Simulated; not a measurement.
# TaS2: frozen-core PAW against all-electron methods

```
CELL_PARAMETERS angstrom
1.77819 1.08345 6.36790
-1.55943 1.03338 6.31783
0.06602 -1.83205 6.29951
ATOMIC_POSITIONS crystal
Ta 0.16675 0.16675 0.16675
S 0.58181 0.58181 0.58181
S 0.41845 0.41845 0.41845
```

Atom numbers follow the list: Ta1, S2, S3.

The cell is the one relaxed in the Materials Project (mp-10014), not relaxed further here; entries there can be hypothetical. The listed cell was then made from it by scaling, straining or moving an atom.

Spin polarisation is left out, and whether a magnetic state lies lower isn't shown here.

No spin–orbit coupling, which matters for the heavy atoms here.

Methods: DFT, LDA, PAW with the program's default frozen-core files, scalar-relativistic; DFT, LDA, all-electron LAPW, scalar-relativistic.

For PAW: a Γ-centred 13×13×13 k mesh, Fermi–Dirac smearing of 0.03 eV, cutoff 420 eV, no spin polarisation; the PAW files were made with PBE, and the program remakes their frozen cores for this functional. LAPW targets a basis error of 1 meV/atom. The runs share mesh, smearing and spin set-up. Plane-wave (PAW) pressures include the program's estimate of the Pulay term.

Stress and pressure are positive in compression.

The change that made this cell: equal xy, yz and zx engineering shear strains of +3 %.

```json
{"quantity": "pressure (GPa)", "PAW": "-5.09", "LAPW": "-5.06"}
{"quantity": "stress xx (GPa)", "PAW": "-5.90", "LAPW": "-5.86"}
{"quantity": "stress yy (GPa)", "PAW": "-5.57", "LAPW": "-5.54"}
{"quantity": "stress zz (GPa)", "PAW": "-3.80", "LAPW": "-3.79"}
{"quantity": "stress yz (GPa)", "PAW": "-2.07", "LAPW": "-2.07"}
{"quantity": "stress xz (GPa)", "PAW": "-2.10", "LAPW": "-2.09"}
{"quantity": "stress xy (GPa)", "PAW": "-1.85", "LAPW": "-1.85"}
{"quantity": "force on Ta1, x (eV/Å)", "PAW": "-0.060", "LAPW": "-0.060"}
{"quantity": "force on S2, z (eV/Å)", "PAW": "-0.262", "LAPW": "-0.262"}
{"quantity": "force on S3, x (eV/Å)", "PAW": "0.268", "LAPW": "0.268"}
```

PAW's pressure differs from the LAPW value by -0.02 GPa.

Time and hardware: of two timed runs behind this (inputs of 3 atoms), the shorter took 62 s of wall time and the longer 16 min, on one thread of Intel Xeon Platinum 8488C (Sapphire Rapids). Launch command: `dft run input.yaml --threads 1 --pin off --max-ram 6144MiB --backend cpu --events-out ev --progress --plain --runs-dir out`. The hosts were shared, and the program was a development build.
